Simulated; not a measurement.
# Ionic part of the dielectric constant of YOF at 6 GPa, mode by mode

Level of theory: DFT PBEsol, scalar-relativistic, plane waves, PAW. Cutoff 420 eV, 6×6×6 k-points (Γ-centred), fixed occupations. No spin polarisation. Phonons by linear response, acoustic sum rule imposed.

Symmetry: R-3m, No. 166, trigonal system. Conventional cell: a = 3.731 Å, b = 3.731 Å, c = 18.541 Å, α = 90.00°, β = 90.00°, γ = 120.00°. Y (site symmetry 3m) has 4 O at 2.22 to 2.24 Å and 4 F at 2.37 to 2.39 Å as nearest neighbours. Around O (site symmetry 3m) lie 4 Y at 2.22 to 2.24 Å. F (site symmetry 3m) is surrounded by 4 Y at 2.37 to 2.39 Å and 3 F at 2.54 Å and 3 O at 2.67 Å.

Other phases may be more stable at this pressure.

The primitive cell has V = 74.49 Å³ and ε∞,xx = 3.596. Each polar mode adds Δε = (4.92064×10⁷/V)·S/ν² along x, with S its oscillator strength in e²/amu, ν in cm⁻¹ and V in Å³.

**Question.** From these modes, find each Δε and ε0,xx.
```json
{"ν (cm⁻¹)": "250.5", "S_xx (e²/amu)": "0.5752"}
{"ν (cm⁻¹)": "439.6", "S_xx (e²/amu)": "0.6837"}
```

**Answer.**
| ν (cm⁻¹) | Δε |
| --- | --- |
| 250.5 | 6.05 |
| 439.6 | 2.34 |

The sum is 8.391, so ε0,xx = 11.99; the run's tensor has 11.99.

**Question.** Where do the longitudinal modes lie for a wave vector along x?

**Answer.** At 326, 617 cm⁻¹. The Lyddane–Sachs–Teller product Π(ν_LO/ν_TO)² = 3.33 matches ε0/ε∞ = 3.33.

Cost: 1 run of about 10 core-minutes, on AMD EPYC (Zen 3) (shared hosts).

The lattice supplies most of the static in-plane response, 8.391 of 11.99, as expected for a strongly ionic, wide-gap oxyfluoride whose tightly bound valence electrons polarise little. The mode at 250.5 cm⁻¹ dominates although its oscillator strength is the smaller of the two. Its advantage is softness, since a weak restoring force allows a large displacement in a static field and the contribution falls with the square of the frequency.

O and F have similar masses, so the separation of the two modes probably reflects bonding more than inertia. The shorter Y–O contacts and the doubly charged oxide ion suggest more oxygen motion in the stiffer mode and more fluorine motion in the softer one, though only the eigenvectors could confirm this. The Lyddane–Sachs–Teller agreement shows that the frequencies and strengths are mutually consistent, not that either is accurate. Nothing here fixes the response along c, which in this layered, uniaxial structure comes from separate polar modes and may differ appreciably.
